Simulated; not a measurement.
Settings compared: MnNi₃

Input:

```yaml
crystal:
  lattice:
    - [3.62699, 0.0, 0.0]
    - [0.0, 3.62699, 0.0]
    - [0.0, 0.0, 3.62699]
  atoms:
    - { symbol: Ni, position: [0.0, 0.5, 0.5] }
    - { symbol: Ni, position: [0.5, 0.0, 0.5] }
    - { symbol: Ni, position: [0.5, 0.5, 0.0] }
    - { symbol: Mn, position: [0.0, 0.0, 0.0] }
  symmetry: { tolerance: 0.0003 }
kpoints:
  mp_grid: { grid: [5, 5, 5], shift: [0, 0, 0] }
magnetization:
  spin_polarized: false
scf:
  occupations: { method: fermi_dirac }
hamiltonian:
  pseudopotentials: { kind: paw }
  xc: pbe
basis:
  ecutwfc: 420
output:
  forces: true
  stress: true
  eigenvalues: true
```

The command:

```bash
dft run input.yaml --threads 1 --pin off --max-ram 2560MiB --backend cpu --events-out ev --progress --plain --runs-dir out
```

Origin of the cell: a database entry, scaled a little.

The smearing width isn't typed, so it takes its default of 0.1 eV.

Output of this run (shortened):

```
SCF iter   1: F=—  HF=-21417.331123 eV  Δρ=7.62e-3  dr2=2.81e-2
SCF iter   2: F=—  HF=-21417.330553 eV  Δρ=4.09e-3  dr2=8.46e-3
SCF iter   3: F=—  HF=-21417.330391 eV  Δρ=2.79e-4  dr2=1.83e-5
SCF iter   4: F=—  HF=-21417.330431 eV  Δρ=1.20e-4  dr2=5.04e-6
SCF iter   5: F=—  HF=-21417.330430 eV  Δρ=2.72e-5  dr2=2.13e-7
SCF iter   6: F=-21417.330430 eV  HF=-21417.330430 eV  Δρ=8.30e-6  dr2=2.82e-8
SCF 1 converged in 6 iterations: F = -21417.330430 eV  dr2 = 2.82e-8
SCF converged after 6 iterations
Free energy (F): -21417.330430 eV
Harris-Foulkes:  -21417.330430 eV  (|F-HF|=1.71e-8)
Internal energy: -21416.990066 eV  (E = F + TS)
E sigma→0 (E₀):  -21417.160248 eV
Entropy (-TS):   -0.340364 eV (-85.091 meV/atom)
Fermi energy:    16.728710 eV
--- Per-component energies (eV) ---
  E_band       = -1137.096842
  E_kinetic    = 1146.734842
  E_local      = -12499.548575  (includes V_loc(G=0)·N_el)
  E_nonlocal   = 2145.630921
  E_hartree    = 5206.271254
  E_xc         = -366.134047
  E_vxc        = -470.932695  (∫ρ·V_xc dr)
  E_paw        = -6186.954225  (= ΣΔE_a)
  E_vpaw       = -1871.530616  (= ΣTr[D̂ρ^β])
  E_aug_tail   = 0.001689  (compensation charges beyond the density's cutoff)
  E_ewald      = -10862.991925
  E_smearing   = -0.340364  (= −TS)
  Σ components = -21417.330430   (vs F -21417.330430, Δ=0.00e0)
--- Forces (eV/Å), atoms counted from 1 ---
  atom   1  Ni     0.000000     0.000000    -0.000000
  atom   2  Ni    -0.000000    -0.000000    -0.000000
  atom   3  Ni     0.000000    -0.000000     0.000000
  atom   4  Mn    -0.000000     0.000000     0.000000
  max |Σ_I F_I| component: 0.0 eV/Å
--- Stress (GPa, compression-positive) ---
      -16.912816       0.000000       0.000000
        0.000000     -16.912816       0.000000
       -0.000000       0.000000     -16.912816
  P = ⅓ Tr σ = -16.9128 GPa (-169.128 kbar)
```

The same input was run again with these changes:

1. `kpoints.mp_grid.shift` [0, 0, 0] → [0.5, 0.5, 0.5]
2. `basis.ecutrho_ratio` default → 12; `basis.ecutwfc` 420 → "51.4 Ry"
3. `hamiltonian.hubbard` default → { sites: [{ species: Ni, l: d, u_eff: 2.0 }], double_counting: fll }
4. `hamiltonian.dispersion` default → d4; `scf.initial_density.chi_scale` default → 0.1

```
 run        end  SCF iterations  P (GPa)  max force component (eV/Å)  moment (μB)  ΔE(σ→0) (meV/atom)
base  converged               6   -16.91                       0.000            –                   0
   1  converged               7   -16.89                       0.000            –                5.86
   2  converged               7   -16.94                       0.000            –               -1.92
   3  converged              12   -16.74                       0.000            –                   –
   4  converged              10   -21.89                       0.000            –                   –
```

Energies are compared only where functional, datasets, charge and starting cell are the same.

Caveats of the base run: no spin polarisation, so a magnetic state may lie lower; the k mesh is coarse if the cell is a metal.

Time of the base run: 1.4 s on 1 thread of Arm Neoverse V1, on a shared host, peak memory 0.3 GiB, from the program's own first density.
